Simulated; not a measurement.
**YTe: do energies and stresses tell the same story?**

The calculation used DFT PBE, scalar-relativistic, plane waves, PAW.

Settings: cutoff 420 eV, Γ-centred mesh 12×12×12 on the computed 2-atom cell, Gaussian smearing of 0.10 eV; no spin polarisation.

Relaxed cell: Fm-3m, a = 6.168 Å, b = 6.168 Å, c = 6.168 Å, α = 90.00°, β = 90.00°, γ = 90.00°, 2 atoms in the primitive cell. Whether it is the stable form of this composition wasn't checked.

Energies at zero smearing and pressures from the stress tensor, at volumes with shape and atoms relaxed:
```tsv
V (Å³/atom)	E − E(first) (meV/atom)	P (GPa)
25.810	0.00	10.48
26.690	-48.27	7.20
27.570	-79.89	4.41
28.450	-97.35	2.03
29.330	-102.75	0.01
30.210	-97.89	-1.71
31.090	-84.29	-3.17
32.263	-54.81	-4.79
```

Problem. Check P = −dE/dV between neighbouring volumes, and get the bulk modulus from the pressures alone.

Solution. With 1 eV/Å³ = 160.2 GPa:
```tsv
middle V (Å³/atom)	−ΔE/ΔV (GPa)	mean P (GPa)
26.250	8.789	8.838
27.130	5.758	5.801
28.010	3.179	3.218
28.890	0.984	1.021
29.770	-0.885	-0.850
30.650	-2.476	-2.442
31.676	-4.026	-3.981
```

The two differ by 0.05 GPa at most. The mean of two end pressures misses the average over a step by about ΔV² P″/12, up to 0.04 GPa here; with that taken off 0.02 GPa remains. Around V = 29.330 Å³/atom, the two neighbours give B = −V ΔP/ΔV = 29.330 × 3.74 / 1.760 = 62.4 GPa, against B0 = 62.1 GPa from the Birch–Murnaghan fit of the energies.

Wall-clock times with 2 atoms in the input, where recorded: PBE single point (8 runs), 2.5 to 16 s each; PBE cell relaxation, 16 s. They ran on one thread of Arm Neoverse V2. Launch command: `dft run input.yaml --threads 1 --pin off --max-ram 2560MiB --backend cpu --events-out ev --progress --plain --runs-dir out`. The times give a sense of scale, and aren't a controlled comparison. The hosts were shared, so the times are rough. The program was a development build.
